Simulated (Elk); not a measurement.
## Ti L2,3-edge absorption of Ti$_{3}$Hg

```
Ti Hg
1.0
     4.13995    0.00000    0.00000
     0.00000    4.13995    0.00000
     0.00000    0.00000    4.13995
Ti Hg
3 1
Direct
  0.50000 0.00000 0.50000
  0.00000 0.50000 0.50000
  0.50000 0.50000 0.00000
  0.00000 0.00000 0.00000
```

Atoms are numbered in the order listed.

The conventional cell has a = 4.140 Å, b = 4.140 Å, c = 4.140 Å, α = 90.00°, β = 90.00°, γ = 90.00°. Around Ti (atom 1) lie 8 Ti at 2.93 Å and 4 Hg at 2.93 Å. Around Hg (atom 4) lie 12 Ti at 2.93 Å.

Structure from Materials Project entry mp-2560 (possibly hypothetical), not relaxed further.

Theory: DFT, PBE, all-electron APW+lo, Dirac cores, scalar-relativistic bands with second-variational spin-orbit coupling (Elk 11.2.3 with local patches).

The runs use a Γ-centred 8×8×8 k mesh, Fermi–Dirac smearing of 0.272 eV, R·Kmax = 8 on the mean sphere radius, lmax = 10, no spin polarisation; no run of a second program bears this one out, and levels, gaps and moments can depend on Elk's basis and start; Elk's second-variational spin–orbit coupling lacks p1/2 local orbitals, so p splittings of heavy atoms come out low, by 10 to 20 %.

The Ti 2p shell is put among the bands by a local orbital, and Im ε is summed over dipole transitions between independent particles: no core hole and no many-body shifts, Lorentzian width 0.27 eV, then smoothed by a Gaussian of σ = 0.45 eV. The mean is that of the xx, yy and zz components. Energies count from the threshold (the core level to the lowest empty state), 436 eV on the Kohn–Sham scale; measured edges lie higher. Transitions from the deeper spin–orbit partner start 5.7 eV higher, and overlap the range shown. Heights depend on the basis, and the smearing of the occupations adds weight just under the threshold. Peak positions grow less certain, by 1 to 2 eV, past some 12 eV over an onset, and fine ripples come from the finite k mesh.

Intensity scaled to 100 at the maximum of the mean:

```csv
E − threshold (eV),mean
-1.4,5
-0.6,16
0.3,38
1.1,55
1.9,91
2.7,89
3.6,53
4.4,38
5.2,30
6.0,33
6.9,38
7.7,59
8.5,54
9.3,38
10.2,31
11.0,24
11.8,21
12.6,18
13.5,19
14.3,18
15.1,16
15.9,17
16.8,18
17.6,19
```

(1) List the distinct peaks of the mean spectrum (prominence of 5 units or more within this range), on the full energy grid.

Results:

(1) 2.3 eV (100), 8.0 eV (62).

Time and hardware: the Elk run behind this (4 atoms in its input) needed 24 min (wall time) on one thread (processor not recorded).
